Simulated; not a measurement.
Input, command and steps of a relaxation.

```yaml
crystal:
  lattice:
    - [4.847, 0.0, 0.0]
    - [0.0, 4.847, 0.0]
    - [0.0, 0.0, 4.847]
  atoms:
    - { symbol: Ca, position: [0.0, 0.5, 0.5] }
    - { symbol: Ca, position: [0.5, 0.0, 0.5] }
    - { symbol: Ca, position: [0.5, 0.5, 0.0] }
    - { symbol: Pb, position: [0.0, 0.0, 0.0] }
    - { symbol: O, position: [0.5, 0.5, 0.5] }
basis:
  ecutwfc: 420
kpoints:
  mp_grid: { grid: [6, 6, 6] }
hamiltonian:
  xc: pbe
  dispersion: d3bj
scf:
  occupations: { method: gaussian, width: 0.1 }
output:
  forces: true
  stress: true
  eigenvalues: true
  write_density: true
  write_potential: true
  elf: true
  volumetric_format: npy
relax:
  adjacent_minimum: "off"
  f_tol: 0.02
  max_steps: 70
  cell: { stress_tol: 0.1 }
```

```bash
dft run input.yaml --threads 2 --pin off --max-ram 5120MiB --backend cpu --events-out ev --progress --plain --runs-dir out
```

Level of theory: DFT PBE+D3(BJ), scalar-relativistic, plane waves, PAW.

Of 4 frames 4 are shown, positions in Å and forces in eV/Å; the SCF threshold varies from step to step. Steps run on the plane waves of an earlier cell, with a Pulay correction in the pressure. The basis is chosen afresh for the last frame, the zero of the energies, and can be on the way; energy and pressure step there, also at an unchanged geometry.

```xyz
5
Lattice="4.8470 0.0000 0.0000 0.0000 4.8470 0.0000 0.0000 0.0000 4.8470" Properties=species:S:1:pos:R:3:forces:R:3 pbc="T T T" step=1 free_energy_over_end_meV_per_atom=2.95 pressure_GPa=-1.48
Ca    0.0000    2.4235    2.4235    0.0000    0.0000    0.0000
Ca    2.4235    0.0000    2.4235    0.0000    0.0000    0.0000
Ca    2.4235    2.4235    0.0000    0.0000    0.0000    0.0000
Pb    0.0000    0.0000    0.0000    0.0000    0.0000    0.0000
O     2.4235    2.4235    2.4235    0.0000    0.0000    0.0000
5
Lattice="4.7884 0.0000 0.0000 0.0000 4.7884 0.0000 0.0000 0.0000 4.7884" Properties=species:S:1:pos:R:3:forces:R:3 pbc="T T T" step=2 free_energy_over_end_meV_per_atom=-0.20 pressure_GPa=0.54
Ca    0.0000    2.3942    2.3942    0.0000    0.0000    0.0000
Ca    2.3942    0.0000    2.3942    0.0000    0.0000    0.0000
Ca    2.3942    2.3942    0.0000    0.0000    0.0000    0.0000
Pb    0.0000    0.0000    0.0000    0.0000    0.0000    0.0000
O     2.3942    2.3942    2.3942    0.0000    0.0000    0.0000
5
Lattice="4.8038 0.0000 0.0000 0.0000 4.8038 0.0000 0.0000 0.0000 4.8038" Properties=species:S:1:pos:R:3:forces:R:3 pbc="T T T" step=3 free_energy_over_end_meV_per_atom=-0.38 pressure_GPa=-0.02
Ca    0.0000    2.4019    2.4019    0.0000    0.0000    0.0000
Ca    2.4019    0.0000    2.4019    0.0000    0.0000    0.0000
Ca    2.4019    2.4019    0.0000    0.0000    0.0000    0.0000
Pb    0.0000    0.0000    0.0000    0.0000    0.0000    0.0000
O     2.4019    2.4019    2.4019    0.0000    0.0000    0.0000
5
Lattice="4.8038 0.0000 0.0000 0.0000 4.8038 0.0000 0.0000 0.0000 4.8038" Properties=species:S:1:pos:R:3:forces:R:3 pbc="T T T" step=4 free_energy_over_end_meV_per_atom=0.00 pressure_GPa=-0.05
Ca    0.0000    2.4019    2.4019    0.0000    0.0000    0.0000
Ca    2.4019    0.0000    2.4019    0.0000    0.0000    0.0000
Ca    2.4019    2.4019    0.0000    0.0000    0.0000    0.0000
Pb    0.0000    0.0000    0.0000    0.0000    0.0000    0.0000
O     2.4019    2.4019    2.4019    0.0000    0.0000    0.0000
```

It took 10 s on 2 threads of Intel(R) Xeon(R) Platinum 8375C CPU @ 2.90GHz (Ice Lake), with other jobs on the host, peak memory 0.48 GiB.

Spin–orbit coupling is left out, which can shift energies with elements as heavy as these.